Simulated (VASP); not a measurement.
The system is GaSe.

```xyz
8
Lattice="3.7420 0.0000 0.0000 -1.8710 3.2407 0.0000 0.0000 0.0000 15.9190" Properties=species:S:1:pos:R:3 pbc="T T T"
Se    1.8710    1.0802    6.3676
Se    0.0000    2.1604   14.3271
Se    1.8710    1.0802    1.5919
Se    0.0000    2.1604    9.5514
Ga    1.8710    1.0802   13.1013
Ga    0.0000    2.1604    5.1418
Ga    1.8710    1.0802   10.7772
Ga    0.0000    2.1604    2.8177
```

Base run:

| Item | Value |
| --- | --- |
| Program | VASP 6.6.1 |
| Functional | RPBE |
| Potentials or basis | VASP PAW PBE potentials, release 64 (Se, Ga_d) |
| Cutoff | 520 eV |
| k mesh | 6 × 6 × 2 |
| Occupations | fermi-dirac, width 0.05 eV |
| Spin | no spin polarisation |

Its results: band gap on the k mesh 1.34 eV, direct; pressure 5.1 GPa; largest force 1.245 eV/Å.

Problem. After a change of settings the same cell gave: band gap on the k mesh 1.10 eV, direct; pressure 0.2 GPa; largest force 1.216 eV/Å. Which change was it?
A. functional from RPBE to PBEsol
B. functional from RPBE to BLYP
C. functional from RPBE to revPBE

Solution. A.

PBEsol binds more tightly than RPBE, so the same cell stands under less pressure.

Caveats: the PAW data sets were made with another functional, which shifts forces and pressure a little; this functional lacks dispersion, which binds the layers, so the pressure and a relaxed spacing across them are unreliable.

Runs at the PBE level aren't shown here.

Wall times with 8 atoms in the input: RPBE band structure, 11 min; PBEsol band structure, 12 min; BLYP band structure, 13 min; revPBE band structure, 13 min. They ran on one MPI rank of AMD EPYC 9R45 (Zen 5). Launch command: `mpirun -np 1 vasp_std > vasp.out`. The times give a sense of scale, and aren't a controlled comparison. The hosts were shared, so the times are rough.
